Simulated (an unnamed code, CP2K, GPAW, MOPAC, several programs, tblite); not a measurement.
**What each method gives for CsGeI3 (R3m)**

CsGeI3 (R3m) from a database structure, relaxed with r2SCAN in the unnamed code, was computed with several methods. The symmetry is R3m (No. 160, trigonal); a = 8.458 Å, c = 10.967 Å in the conventional setting, 45.30 Å³ an atom. Around Cs lie 12 I at 4.23–4.45 Å; around Ge lie 6 I at 2.74–3.40 Å; around I lie 2 Ge at 2.74–3.40 Å and 4 Cs at 4.23–4.45 Å. Calculated for a static, non-magnetic cell.

```cif
data_structure
_symmetry_space_group_name_H-M 'R3m:H'
_symmetry_Int_Tables_number 160
_cell_length_a 8.4583
_cell_length_b 8.4583
_cell_length_c 10.9671
_cell_angle_alpha 90.000
_cell_angle_beta 90.000
_cell_angle_gamma 120.000
_cell_volume 679.50
loop_
_atom_site_label
_atom_site_type_symbol
_atom_site_symmetry_multiplicity
_atom_site_Wyckoff_symbol
_atom_site_fract_x
_atom_site_fract_y
_atom_site_fract_z
_atom_site_occupancy
Cs1 Cs 3 a 0.33333 0.66667 0.57317 1
Ge1 Ge 3 a 0.00000 0.00000 0.37096 1
I1 I 9 b 0.16342 0.83658 0.24884 1
```

Gaps and times are for a single point on this cell; volume and bulk modulus come from each method's own relaxation or energy curve at fixed shape, which is too stiff where a cell has free coordinates or axes. Times are rough, from shared hosts (Arm Neoverse V1), and each method has its own mesh and cell size. A double dagger marks a value from a curve with shape and coordinates held. GFN1-xTB (tblite): levels, charges or heat of formation failed a check of plausibility, so no values are given. PM6 (MOPAC), PM7 (MOPAC), GFN1-xTB (tblite), GFN2-xTB (tblite) treat a cluster of cells at its zone centre, which samples few k points: where these miss a band edge, the gap comes out too large for that reason alone. Gaps from k meshes are read at a limited set of points (mesh, symmetry points, PBE's band edges), so each method's own least gap may be somewhat smaller. xTB and the PM methods were fitted mostly to molecules, and can miss a solid's gap by electronvolts. Minimal bases can be far off for gaps. GLLB-SC's gap includes the derivative discontinuity. d marks a direct gap, i an indirect one (no mark: not told apart), a dash a value that wasn't computed or didn't pass its checks.

```tsv
method	kind	gap (eV)	own volume (Å³/atom)	bulk modulus (GPa)	atoms computed	processor time
GFN1-xTB (tblite)	tight binding	–	–	–	60	–
GFN2-xTB (tblite)	tight binding	3.32	–	–	60	–
PM7 (MOPAC)	semi-empirical	8.01	42.79‡	32‡	60	–
light PBE (260 eV, its own mesh)	light plane-wave	1.05 d	–	–	5	5.9 s
PBE/SZV (CP2K)	small basis	1.68 d	–	–	5	–
PBE/DZVP (CP2K)	small basis	1.07 d	47.13‡	15‡	5	–
PM6 (MOPAC)	semi-empirical	4.76	–	–	60	–
PBE	semilocal	1.08 d	46.77	16‡	5	30 s
r2SCAN	semilocal	1.25 d	45.30	18‡	5	67 s
GLLB-SC (GPAW)	model potential	1.74	–	–	5	–
```

Against r2SCAN (1.25 eV) the nearest gap at the points sampled is that of PBE (-0.17 eV) and the farthest that of PM7 (MOPAC) (+6.76 eV). r2SCAN is only a yardstick of convenience: semilocal gaps usually lie below measured ones, which GLLB-SC and hybrids aim to mend.

Volumes against r2SCAN's: PBE +3.3 %.

No spin-orbit coupling is included; it can move band edges with weight on the heavy atoms by tenths of an eV.
